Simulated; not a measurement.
**FeO2: the effect of functional**

FeO2:

```
Fe O
1.0
     1.48581    0.85784    4.88811
    -1.48581    0.85784    4.88811
     0.00000   -1.71567    4.88811
Fe O
1 2
Direct
  0.50000 0.50000 0.50000
  0.23208 0.23208 0.23208
  0.76792 0.76792 0.76792
```

The cell comes from a database or a generator and needn't be the stable form of this composition.

The cell isn't the ideal one: volume scaled by 0.98.

Alike in all runs:

* Program: an electronic-structure code
* Task: single point
* Potentials or basis: all-electron LAPW, scalar-relativistic
* Basis error allowed: 0.002 eV/atom
* k mesh: 10 × 10 × 10
* Occupations: fermi-dirac, width 0.05 eV
* Spin: collinear spin, ferromagnetic start
* Starting moments: [3.0, 0.0, 0.0] μB

**Question.** One run gave: pressure -22.9 GPa; moment 2.00 μB. Which functional did it use?
A. r2SCAN
B. PBEsol
C. LDA

**Answer.** B.

```csv
functional,cutoff,pressure (GPa),moment (μB)
LDA,393 eV (chosen from the basis error),-27.9,2.00
PBEsol,393 eV (chosen from the basis error),-22.9,2.00
r2SCAN,394 eV (chosen from the basis error),-7.9,4.00
```

Caveats: a cell with one magnetic atom can't hold antiferromagnetic order, which such compounds often take.

Wall-clock times with 3 atoms in the input: LDA single point, 15 s; PBEsol single point, 18 s; r2SCAN single point, 21 s. They ran on 4 threads of Intel Xeon Platinum 8488C (Sapphire Rapids). The times give a sense of scale, and aren't a controlled comparison. The hosts were shared, so the times are rough. The program was a development build.
